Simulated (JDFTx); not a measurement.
Crystal: ScPt.

```
Pt Sc
1.0
     3.27000    0.00000    0.00000
     0.00000    3.27000    0.00000
     0.00000    0.00000    3.27000
Pt Sc
1 1
Direct
  0.00000 0.00000 0.00000
  0.50000 0.50000 0.50000
```

| Property | Result |
| --- | --- |
| Program | JDFTx 1.7.0 (patched build) |
| Task | single point |
| Functional | PBE |
| Potentials or basis | PseudoDojo-SR-PBE-0.5-standard |
| Cutoff | 1143 eV |
| Density cutoff | 9143 eV |
| k mesh | 8 × 8 × 8 |
| Occupations | fermi-dirac, width 0.05 eV |
| Spin | no spin polarisation |

On this cell: pressure 4.3 GPa; largest force zero by symmetry; band gap on the k mesh none (metal or under the smearing width).

The same run follows on a disturbed copy (atoms moved at random, drawn with an rms of 0.05 Å):

```
Pt Sc
1.0
     3.27000    0.00000    0.00000
     0.00000    3.27000    0.00000
     0.00000    0.00000    3.27000
Pt Sc
1 1
Direct
  0.99747 0.00068 0.00738
  0.48964 0.48559 0.51863
```

What changes?

The energy (extrapolated to zero smearing) moves by +4.3 meV/atom; pressure 4.5 GPa; largest force 0.263 eV/Å; band gap on the k mesh none (metal or under the smearing width).

Forces in eV/Å, atoms in the order of the input:
```
Pt  -0.101 -0.195  0.146
Sc   0.102  0.195 -0.145
```

Stress tensor (GPa, compression positive):
```
 4.49  0.07 -0.05
 0.07  4.46 -0.10
-0.05 -0.10  4.48
```

Cost: of two timed runs behind this (PBE single point; inputs of 2 atoms), the shorter took 91 s of wall time and the longer 11 min, on one thread of Intel Xeon Platinum 8488C (Sapphire Rapids). Launch command: `jdftx -c 1 -i ScPt.in -o ScPt.out`. The hosts were shared with other jobs.
